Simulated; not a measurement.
**TiAg: band structure with PBE**

The system is TiAg, a slab with vacuum.

```
Ag Ti
1.0
     2.90381    0.00000    0.00000
     0.00000    2.90381    0.00000
     0.00000    0.00000   29.17742
Ag Ti
4 4
Direct
  0.00000 0.50000 0.25705
  0.50000 0.00000 0.32771
  0.00000 0.50000 0.53578
  0.50000 0.00000 0.60644
  0.00000 0.50000 0.39927
  0.50000 0.00000 0.46422
  0.00000 0.50000 0.67800
  0.50000 0.00000 0.74295
```

The cell isn't the ideal one: the (0 0 1) slab of TiAg, cut from the database cell, not relaxed.

* Program: an electronic-structure code
* Task: band structure
* Functional: PBE
* Potentials or basis: PseudoDojo stringent (PBE files)
* Cutoff: 1143 eV
* Density cutoff: 4572 eV
* k mesh: 9 × 9 × 1
* Occupations: fermi-dirac, width 0.05 eV
* Spin: no spin polarisation
* Boundary along the surface normal: dipole_correction
* Path: [["M", "G", "X", "M"]]
* Points for each segment of the path: 10
* Miller: [0, 0, 1]
* Bulk formula: TiAg

| Quantity | Value |
| --- | --- |
| Largest force | 0.529 eV/Å |
| Band gap on the k mesh | none (metal or under the smearing width) |
| Work function of the upper face | 3.97 eV |
| Work function of the lower face | 4.52 eV |
| Dipole across the slab | 0.026 e·Å |

Forces on the atoms (eV/Å):
```
Ag   0.000  0.000 -0.114
Ag   0.000  0.000 -0.078
Ti   0.000  0.000  0.183
Ti   0.000  0.000 -0.105
Ag   0.000  0.000 -0.113
Ag   0.000  0.000  0.095
Ti   0.000  0.000  0.529
Ti   0.000  0.000 -0.397
```

Levels at the corners of the path, in eV from the Fermi level:
```
point  band 58  band 59  band 60  band 61  band 62  band 63  band 64  band 65  band 66  band 67
    M    -1.13    -0.93    -0.93     0.72     0.72     1.42     1.42     2.35     2.52     2.55
    Γ    -2.56    -1.47    -1.37    -0.99    -0.90     0.02     0.19     0.28     1.12     1.21
    X    -0.86    -0.71    -0.68    -0.22    -0.09     0.32     0.36     0.41     0.44     0.54
    M    -1.13    -0.93    -0.93     0.72     0.72     1.42     1.42     2.35     2.52     2.55
```

It took 74 s on 4 threads of Arm Neoverse V2, on a shared host, peak memory 2.8 GiB.
